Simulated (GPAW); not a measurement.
Crystal: FeO (Wuestite).

```
Fe O
1.0
     0.00000    2.15540    2.15540
     2.15540    0.00000    2.15540
     2.15540    2.15540    0.00000
Fe O
1 1
Direct
  0.00000 0.00000 0.00000
  0.50000 0.50000 0.50000
```

* Program: GPAW 26.7.0
* Task: relaxation of cell and atoms
* Functional: LDA
* Potentials or basis: the program's PAW data sets (release 1.2.1) made for this functional
* Cutoff: 800 eV
* Basis: pw
* k mesh: 11 × 11 × 11
* Occupations: fermi-dirac, width 0.05 eV
* Spin: collinear spin, ferromagnetic start
* Starting moments: [3.0, 0.0] μB

At the start: pressure -15.3 GPa; volume 10.01 Å³/atom.

Question: How do energy, volume and symmetry change on relaxing?

Answer: Over 4 steps the energy falls by 36.9 meV/atom and the volume is 9.18 Å³/atom (-8.4 %); space group Fm-3m (No. 225, to 0.05 Å); moment 3.86 μB per cell.

The path:
| step | energy change (eV) | largest force (eV/Å) | pressure (GPa) | volume (Å³) |
| --- | --- | --- | --- | --- |
| 1 | 0.0000 | 0.0000 | -15.34 | 20.03 |
| 2 | -0.0331 | 0.0000 | -11.87 | 19.62 |
| 3 | -0.0739 | 0.0000 | -0.45 | 18.40 |
| 4 | -0.0738 | 0.0000 | -0.01 | 18.35 |

Final structure:
```
CELL_PARAMETERS angstrom
0.00000 2.09359 2.09359
2.09359 0.00000 2.09359
2.09359 2.09359 0.00000
ATOMIC_POSITIONS crystal
Fe 0.00000 0.00000 0.00000
O 0.50000 0.50000 0.50000
```

Caveat: each step starts from the last one's moments, so a moment once lost doesn't come back; the real-space grid changes only in steps as the cell moves; a cell with one magnetic atom can't hold antiferromagnetic order, which such compounds often take.

The LDA cell relaxation behind this (2 atoms in its input) took 2.1 min on one thread of Arm Neoverse V1. The host was shared with other jobs.
